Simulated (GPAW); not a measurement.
# BaS (Fm-3m) in GPAW: further runs

The runs below take BaS through band structure, equation of state, with LDA, PBEsol+D4, PBE, HSEsol.

Program: GPAW 26.7.0. These are calculated values, not measurements. Logs are shortened: lines on timing, memory, paths and dates and some standing lists are left out, and cuts for length are marked. The log counts tension as positive stress, the text compression.

**1. The structure**

Symmetry: Fm-3m, No. 225, cubic system. Conventional cell: a = 6.388 Å, b = 6.388 Å, c = 6.388 Å, α = 90.00°, β = 90.00°, γ = 90.00°. Around Ba (site symmetry m-3m) lie 6 S at 3.19 Å. S (site symmetry m-3m) has 6 Ba at 3.19 Å as nearest neighbours.

**2. Band structure, LDA, non-collinear spin, zero start, spin-orbit coupling**

run.py reads:

```python
import spglib
from ase import Atoms
from ase.dft.bandgap import bandgap
from ase.io import read, write
from ase.parallel import parprint
from gpaw import GPAW, PW

atoms = read('BaS.cif')
cell, positions, numbers = spglib.find_primitive(
    (atoms.cell[:], atoms.get_scaled_positions(), atoms.numbers), symprec=1e-4)
atoms = Atoms(numbers, cell=cell, scaled_positions=positions, pbc=True)

calc = GPAW(mode=PW(600),
            xc='LDA',
            kpts={'size': (3, 3, 3), 'gamma': True},
            occupations={'name': 'fermi-dirac', 'width': 0.05},
            magmoms=[[0.0, 0.0, 0.0], [0.0, 0.0, 0.0]],
            soc=True,
            symmetry='off',
            nbands=28,
            convergence={'density': 1e-05, 'energy': 1e-05},
            maxiter=150,
            txt='gpaw.txt')
atoms.calc = calc
energy = atoms.get_potential_energy()
forces = atoms.get_forces()
calc.write('gs.gpw')
write('result.traj', atoms)
parprint(f'Energy: {energy:.6f} eV')
parprint('Forces (eV/A):')
parprint(forces.round(4))
parprint('Moments:')
parprint(calc.get_non_collinear_magnetic_moments().round(3))
parprint('Fermi level:', round(calc.get_fermi_level(), 4), 'eV')
parprint(f'Gap: {bandgap(calc)[0]:.4f} eV, direct: {bandgap(calc, direct=True)[0]:.4f} eV')

path = atoms.cell.bandpath('GXWKGLUWLK,UX', npoints=80, eps=1e-4)
bs_calc = calc.fixed_density(kpts=path, symmetry='off', nbands=54,
                             convergence={'bands': 'CBM+6.0', 'eigenstates': 1e-6}, txt='bands.txt')
bs = bs_calc.band_structure()
bs.write('bs.json')
parprint(f'Gap on the path: {bandgap(bs_calc)[0]:.4f} eV')
```

BaS.cif reads:

```cif
data_BaS
_cell_length_a 6.38750000
_cell_length_b 6.38750000
_cell_length_c 6.38750000
_cell_angle_alpha 90.00000000
_cell_angle_beta 90.00000000
_cell_angle_gamma 90.00000000
_space_group_name_H-M_alt 'Fm-3m'
_space_group_name_Hall '-F 4 2 3'
_space_group_IT_number 225
loop_
_space_group_symop_operation_xyz
'x,y,z'
'-x,-y,-z'
'-y,x,z'
'y,-x,-z'
'-x,-y,z'
'x,y,-z'
'y,-x,z'
'-y,x,-z'
'x,-y,-z'
'-x,y,z'
'-y,-x,-z'
'y,x,z'
'-x,y,-z'
'x,-y,z'
'y,x,-z'
'-y,-x,z'
'z,x,y'
'-z,-x,-y'
'z,-y,x'
'-z,y,-x'
'z,-x,-y'
'-z,x,y'
'z,y,-x'
'-z,-y,x'
'-z,x,-y'
'z,-x,y'
'-z,-y,-x'
'z,y,x'
'-z,-x,y'
'z,x,-y'
'-z,y,x'
'z,-y,-x'
'y,z,x'
'-y,-z,-x'
'x,z,-y'
'-x,-z,y'
'-y,z,-x'
'y,-z,x'
'-x,z,y'
'x,-z,-y'
'-y,-z,x'
'y,z,-x'
'-x,-z,-y'
'x,z,y'
'y,-z,-x'
'-y,z,x'
'x,-z,y'
'-x,z,-y'
'x,y+1/2,z+1/2'
'-x,-y+1/2,-z+1/2'
'-y,x+1/2,z+1/2'
'y,-x+1/2,-z+1/2'
[... 63 lines left out ...]
'-z+1/2,y,-x+1/2'
'z+1/2,-x,-y+1/2'
'-z+1/2,x,y+1/2'
'z+1/2,y,-x+1/2'
'-z+1/2,-y,x+1/2'
'-z+1/2,x,-y+1/2'
'z+1/2,-x,y+1/2'
'-z+1/2,-y,-x+1/2'
'z+1/2,y,x+1/2'
'-z+1/2,-x,y+1/2'
'z+1/2,x,-y+1/2'
'-z+1/2,y,x+1/2'
'z+1/2,-y,-x+1/2'
'y+1/2,z,x+1/2'
'-y+1/2,-z,-x+1/2'
'x+1/2,z,-y+1/2'
'-x+1/2,-z,y+1/2'
'-y+1/2,z,-x+1/2'
'y+1/2,-z,x+1/2'
'-x+1/2,z,y+1/2'
'x+1/2,-z,-y+1/2'
'-y+1/2,-z,x+1/2'
'y+1/2,z,-x+1/2'
'-x+1/2,-z,-y+1/2'
'x+1/2,z,y+1/2'
'y+1/2,-z,-x+1/2'
'-y+1/2,z,x+1/2'
'x+1/2,-z,y+1/2'
'-x+1/2,z,-y+1/2'
'x+1/2,y+1/2,z'
'-x+1/2,-y+1/2,-z'
'-y+1/2,x+1/2,z'
'y+1/2,-x+1/2,-z'
'-x+1/2,-y+1/2,z'
'x+1/2,y+1/2,-z'
'y+1/2,-x+1/2,z'
'-y+1/2,x+1/2,-z'
'x+1/2,-y+1/2,-z'
'-x+1/2,y+1/2,z'
'-y+1/2,-x+1/2,-z'
'y+1/2,x+1/2,z'
'-x+1/2,y+1/2,-z'
'x+1/2,-y+1/2,z'
'y+1/2,x+1/2,-z'
'-y+1/2,-x+1/2,z'
'z+1/2,x+1/2,y'
'-z+1/2,-x+1/2,-y'
'z+1/2,-y+1/2,x'
'-z+1/2,y+1/2,-x'
'z+1/2,-x+1/2,-y'
'-z+1/2,x+1/2,y'
'z+1/2,y+1/2,-x'
'-z+1/2,-y+1/2,x'
'-z+1/2,x+1/2,-y'
'z+1/2,-x+1/2,y'
'-z+1/2,-y+1/2,-x'
'z+1/2,y+1/2,x'
'-z+1/2,-x+1/2,y'
'z+1/2,x+1/2,-y'
'-z+1/2,y+1/2,x'
'z+1/2,-y+1/2,-x'
'y+1/2,z+1/2,x'
'-y+1/2,-z+1/2,-x'
'x+1/2,z+1/2,-y'
'-x+1/2,-z+1/2,y'
'-y+1/2,z+1/2,-x'
'y+1/2,-z+1/2,x'
'-x+1/2,z+1/2,y'
'x+1/2,-z+1/2,-y'
'-y+1/2,-z+1/2,x'
'y+1/2,z+1/2,-x'
'-x+1/2,-z+1/2,-y'
'x+1/2,z+1/2,y'
'y+1/2,-z+1/2,-x'
'-y+1/2,z+1/2,x'
'x+1/2,-z+1/2,y'
'-x+1/2,z+1/2,-y'
loop_
_atom_site_label
_atom_site_type_symbol
_atom_site_symmetry_multiplicity
_atom_site_Wyckoff_symbol
_atom_site_fract_x
_atom_site_fract_y
_atom_site_fract_z
_atom_site_occupancy
Ba1 Ba 4 a 0.0000000000 0.0000000000 0.0000000000 1
S1 S 4 b 0.5000000000 0.0000000000 0.0000000000 1
```

Potentials or basis: the program's PAW data sets (release 1.2.1) made for this functional, pw.

Started as:

```sh
$ OMP_NUM_THREADS=1 mpirun -n 4 gpaw python run.py
```

gpaw.txt:

```text
__  _  _
 | _ |_)|_||  |
 |__||  | ||/\| - 26.7.0

Input parameters:
  mode=PW(ecut=600.0),
  convergence={'density': 1e-05, 'energy': 1e-05},
  kpts=MonkhorstPack(size=(3, 3, 3), gamma=True),
  magmoms=array([[0., 0., 0.],
         [0., 0., 0.]]),
  maxiter=150,
  nbands=28,
  occupations=Occupations(name='fermi-dirac', width=0.05),
  soc=True,
  symmetry=Symmetry(point_group=False, time_reversal=False),
  xc=XC(name='LDA')

Diagonalizing LCAO Hamiltonian
Converting LCAO to pw mode

                 S

       Ba

Atoms  # Å, Bohr magnetons
|   | symbol |        x |        y |        z |    initial magnetic moments |
|---|--------|----------|----------|----------|-----------------------------|
| 0 |     Ba | 0.000000 | 0.000000 | 0.000000 | ( 0.0000,  0.0000,  0.0000) |
| 1 |      S | 3.193750 | 3.193750 | 3.193750 | ( 0.0000,  0.0000,  0.0000) |

Unit cell  # Å
| periodic |        x |        y |        z |  lengths |    angles |
|----------|----------|----------|----------|----------|-----------|
|      yes | 0.000000 | 3.193750 | 3.193750 | 4.516645 | 60.000000 |
|      yes | 3.193750 | 0.000000 | 3.193750 | 4.516645 | 60.000000 |
|      yes | 3.193750 | 3.193750 | 0.000000 | 4.516645 | 60.000000 |

Number of symmetries: 1
Symmetry operations  # r_c * U_cc + t_c -> r_c
|   | kind |            matrix            |
|---|------|------------------------------|
| 0 |  E   |  1, 0, 0,  0, 1, 0,  0, 0, 1 |

BZ-sampling:
  Number of BZ points: 27
  Number of IBZ points: 27

  Monkhorst-Pack size: [3, 3, 3]
  Monkhorst-Pack shift: [0, 0, 0]

K-points  # in reciprocal-cell coordinates
|     |                                coordinates |     weight |
|-----|--------------------------------------------|------------|
|   0 | ( -0.33333333,  -0.33333333,  -0.33333333) | 0.03703704 |
|   1 | ( -0.33333333,  -0.33333333,   0.00000000) | 0.03703704 |
|   2 | ( -0.33333333,  -0.33333333,   0.33333333) | 0.03703704 |
|   3 | ( -0.33333333,   0.00000000,  -0.33333333) | 0.03703704 |
|   4 | ( -0.33333333,   0.00000000,   0.00000000) | 0.03703704 |
|   5 | ( -0.33333333,   0.00000000,   0.33333333) | 0.03703704 |
|   6 | ( -0.33333333,   0.33333333,  -0.33333333) | 0.03703704 |
|   7 | ( -0.33333333,   0.33333333,   0.00000000) | 0.03703704 |
|   8 | ( -0.33333333,   0.33333333,   0.33333333) | 0.03703704 |
|   9 | (  0.00000000,  -0.33333333,  -0.33333333) | 0.03703704 |
| ... |                                            |            |
|  26 | (  0.33333333,   0.33333333,   0.33333333) | 0.03703704 |

Plane wave coefficients: 2185
Cutoff: 600.0 eV

Spin-components: 4 (non-collinear spins)
Bands:           56
Projectors:      11
Spin-degeneracy: 1
Datatype:        complex128

Parallelization:
  kpt:    4
  domain: 1
  band:   1

Density:
  Valence electrons: 16.0
  Components: 4
  Grid points: [27 27 27]
  Charge: 0.0  # |e|

Potential:
  Grid points: [27 27 27]

species:
  Ba:
    name:    Barium
    Z:       56.0
    valence: 10
    core:    46
    charge:  0.0  # [|e|]
    compensation charges:
      type: gauss
      rc: 0.37  # [Å]
      lmax: 2
    cutoffs:
      filter: 2.06  # [Å]
      core: 2.33  # [Å]
    projectors
    | kind |    occ | energy [eV] | rcut [Å] |
    |------|--------|-------------|----------|
    |   5s |  2.000 |     -33.774 |    1.164 |
    |   6s |  2.000 |      -3.346 |    1.164 |
    |   5p |  6.000 |     -18.813 |    1.164 |
    |    p |        |       0.000 |    1.164 |
    |    d |        |       0.000 |    1.164 |
    |    d |        |      27.211 |    1.164 |

    Using partial waves for Ba as LCAO basis

  S:
    name:    Sulfur
    Z:       16.0
    valence: 6
    core:    10
    charge:  0.0  # [|e|]
    compensation charges:
      type: gauss
      rc: 0.24  # [Å]
      lmax: 2
    cutoffs:
      filter: 1.77  # [Å]
      core: 1.66  # [Å]
    projectors
    | kind |    occ | energy [eV] | rcut [Å] |
    |------|--------|-------------|----------|
    |   3s |  2.000 |     -17.278 |    0.974 |
    |   3p |  4.000 |      -7.106 |    0.979 |
    |    s |        |       9.933 |    0.974 |
    |    p |        |      20.105 |    0.979 |
    |    d |        |       0.000 |    0.900 |

    Using partial waves for S as LCAO basis

Reference energy: -231932.357496  # eV

eigensolver:
  PPCG
  Converge bands: occupied
  niter=2

density mixing:
  MSR1-Mixer
  Pratt-step length: 0.05
  Maximum mixing coefficient: 0.75
  Old densities: 10
  SVD Regularization: 0.005
  Good broyden scale: 1.0
  Trust region scale: 1.0
  Backstep threshold: 4.0
  History deletion threshold: 6.0
  Fourier metric: weight=20.0, sigma=0.015

occupation numbers:
  Fermi-Dirac:
    width: 0.0500  # eV

poisson solver:
  ecut: 4800.0  # eV

xc functional:
  name: None

convergence criteria:
- Maximum integral of absolute [dens]ity change: 1e-05 electrons / valence electron
- Maximum [total energy] change in last 3 cyles: 1e-05 eV / valence electron
- Maximum integral of absolute [eigenst]ate change: 4e-08 eV^2 / valence electron
maximum number of iterations: 150

SCF iterations
|iter     | |      energy | eigst |  dens |
|---------|-|-------------|-------|-------|
|iter:   1| |  -11.707044 | +0.71 |       | +0.0,+0.0,+0.0|
|iter:   2| |  -11.868907 | -1.43 | -0.99 | +0.0,+0.0,+0.0|
|iter:   3| |  -11.609080 | -2.76 | -1.08 | -0.0,+0.0,-0.0|
|iter:   4| |  -11.510301 | -2.96 | -1.31 | -0.0,+0.0,-0.0|
|iter:   5| |  -11.511707 | -4.15 | -1.74 | -0.0,+0.0,-0.0|
|iter:   6| |  -11.509589 | -4.12 | -2.04 | +0.0,+0.0,+0.0|
|iter:   7| |  -11.509496 | -5.89 | -2.78 | +0.0,+0.0,+0.0|
|iter:   8| |  -11.509476c| -6.49 | -3.17 | +0.0,-0.0,+0.0|
|iter:   9| |  -11.509476c| -7.46c| -3.93 | +0.0,-0.0,+0.0|
|iter:  10| |  -11.509476c| -8.13c| -4.36 | +0.0,-0.0,+0.0|
|iter:  11| |  -11.509476c| -9.04c| -5.24c| +0.0,-0.0,+0.0|

Converged in 11 steps
Energy contributions relative to reference atoms: (reference = -231932.357496)

Energy contributions:
  Kinetic:          12.401946
  Coulomb:         -11.003230
  Zero:              0.141400
  External:          0.000000
  Xc:              -12.267558
  Entropy:          -0.000000
  Spinorbit:        -0.782034
  ----------------------------
  Free energy:     -11.509476
  Extrapolated:    -11.509476

dipole moment: (-38.551807, -38.551807, -38.551806)  # |e|*Ang

Total magnetic moment: (0.000000, -0.000000, 0.000000)

Local magnetic moments
|         x |         y |         z |
|-----------|-----------|-----------|
| -0.000000 |  0.000000 |  0.000000 |  # Ba   0
|  0.000001 | -0.000000 | -0.000002 |  # S    1

Fermi level: 5.756
Eigenvalues  # (at kpt = [-0.333, -0.333, -0.333])
| band index |      eig [eV] | occ [0-1] |
|------------|---------------|-----------|
|          0 |       -21.420 |     1.000 |
|        ... |               |           |
|          8 |        -4.503 |     1.000 |
|          9 |        -4.503 |     1.000 |
|         10 |         2.997 |     1.000 |
|         11 |         2.997 |     1.000 |
|         12 |         3.728 |     1.000 |
|         13 |         3.728 |     1.000 |
[... 8 lines left out ...]
|         22 |        10.429 |     0.000 |
|         23 |        10.429 |     0.000 |
|        ... |               |           |
|         55 |        26.376 |     0.000 |

Gap: 2.166 eV
Transition (v -> c):
  (s=0, k=13, n=15, [0.00, 0.00, 0.00]) -> (s=0, k=23, n=16, [0.33, 0.00, 0.33])
Direct/indirect transitions are different
Direct gap: 2.308 eV
Transition at: (s=0, k=9, n=15, [0.00, -0.33, -0.33])

Forces  # eV/Ang
|        x |        y |        z |
|----------|----------|----------|
| -0.00000 | -0.00001 |  0.00002 |  # Ba   0
|  0.00002 |  0.00000 | -0.00002 |  # S    1

# Writing to gs.gpw (mode='')
```

It took 3 min on 4 MPI ranks of Arm Neoverse V2, shared host; peak memory 0.45 GiB.

What came out:

```yaml
Free_energy: -11.5095 eV
Band_gap_along_the_path: 1.85 eV, indirect (least direct gap 1.94 eV)
Net_moment: 0.00 μB per cell
```

Levels at the corners of the path, in eV from the valence-band top:
```csv
point,band 13,band 14,band 15,band 16,band 17,band 18,band 19,band 20
Γ,0.00,0.00,0.00,0.00,3.24,3.24,3.62,3.62
X,-0.25,-0.25,-0.09,-0.09,1.85,1.85,5.77,5.77
W,-0.65,-0.65,-0.47,-0.47,4.03,4.03,4.07,4.07
K,-0.68,-0.68,-0.58,-0.58,3.05,3.05,5.73,5.73
Γ,0.00,0.00,0.00,0.00,3.24,3.24,3.62,3.62
L,-1.17,-1.17,-1.14,-1.14,5.34,5.34,5.36,5.36
U,-0.68,-0.68,-0.58,-0.58,3.05,3.05,5.73,5.73
W,-0.65,-0.65,-0.47,-0.47,4.03,4.03,4.07,4.07
L,-1.17,-1.17,-1.14,-1.14,5.34,5.34,5.36,5.36
K,-0.68,-0.68,-0.58,-0.58,3.05,3.05,5.73,5.73
U,-0.68,-0.68,-0.58,-0.58,3.05,3.05,5.73,5.73
X,-0.25,-0.25,-0.09,-0.09,1.85,1.85,5.77,5.77
```

Moments on the atoms (μB; x, y, z):
```
Ba  0.00 0.00 0.00
S   0.00 0.00 0.00
```

Caveat: the k mesh is coarse (spacing up to 0.57 Å⁻¹), so the values aren't converged; this program's spin-orbit splittings come out too wide for heavy elements.

**3. Equation of state, PBEsol+D4**

run.py reads:

```python
from ase.calculators.mixing import SumCalculator
from ase.eos import EquationOfState
from ase.io import Trajectory, read
from ase.units import GPa
from dftd4.ase import DFTD4
from gpaw import GPAW, PW, setup_paths

setup_paths.insert(0, '.')

atoms = read('BaS.cif')

traj = Trajectory('eos.traj', 'w')
volumes, energies = [], []
for x in [0.94, 0.96, 0.98, 1.0, 1.02, 1.04, 1.06]:
    a = atoms.copy()
    a.set_cell(atoms.cell * x**(1 / 3), scale_atoms=True)
    calc = GPAW(mode=PW(600),
                xc='PBEsol',
                kpts={'size': (7, 7, 7), 'gamma': True},
                occupations={'name': 'fermi-dirac', 'width': 0.05},
                nbands=16,
                convergence={'density': 1e-05, 'energy': 1e-05},
                maxiter=150,
                txt=f'eos-{x:.2f}.txt')
    a.calc = SumCalculator([calc, DFTD4(method='pbesol')])
    energies.append(a.get_potential_energy())
    volumes.append(a.get_volume())
    p = -a.get_stress()[:3].mean() / GPa
    calc.write(f'eos-{x:.2f}.gpw')
    traj.write(a)
    print(f'{x:.2f} {volumes[-1]:10.4f} A^3 {energies[-1]:14.6f} eV {p:9.3f} GPa', flush=True)

v0, e0, B = EquationOfState(volumes, energies, eos='birchmurnaghan').fit()
print(f'V0 = {v0:.4f} A^3, E0 = {e0:.6f} eV, B0 = {B / GPa:.2f} GPa')
```

BaS.cif reads:

```cif
data_BaS
_cell_length_a 4.51664456
_cell_length_b 4.51664456
_cell_length_c 4.51664456
_cell_angle_alpha 60.00000000
_cell_angle_beta 60.00000000
_cell_angle_gamma 60.00000000
_space_group_name_H-M_alt 'P1'
_space_group_name_Hall 'P 1'
_space_group_IT_number 1
loop_
_space_group_symop_operation_xyz
'x,y,z'
loop_
_atom_site_label
_atom_site_type_symbol
_atom_site_symmetry_multiplicity
_atom_site_Wyckoff_symbol
_atom_site_fract_x
_atom_site_fract_y
_atom_site_fract_z
_atom_site_occupancy
Ba1 Ba 1 a 0.0000000000 0.0000000000 0.0000000000 1
S1 S 1 a 0.5000000000 0.5000000000 0.5000000000 1
```

Potentials or basis: PAW data sets generated in the run's folder for this functional, pw.

Started as:

```sh
$ gpaw-setup -f PBEsol Ba S
$ OMP_NUM_THREADS=1 python run.py
```

It took 2.1 min on 1 thread of Intel Xeon Platinum 8259CL at 2.50GHz (Skylake/Cascade Lake), shared host; peak memory 0.29 GiB.

The run converged. Its results:

```yaml
Equilibrium_volume: 31.52 Å³/atom
Bulk_modulus: 48 GPa
Pressure_derivative_of_the_bulk_modulus: 4.5
```

Energy against volume, from the lowest point:
```
volume (Å³/atom)  energy (meV/atom)
          30.622               3.75
          31.273               0.00
          31.925               0.43
          32.576               4.64
          33.228              12.21
          33.879              22.77
          34.531              36.02
```

[end of part 1 of 2]
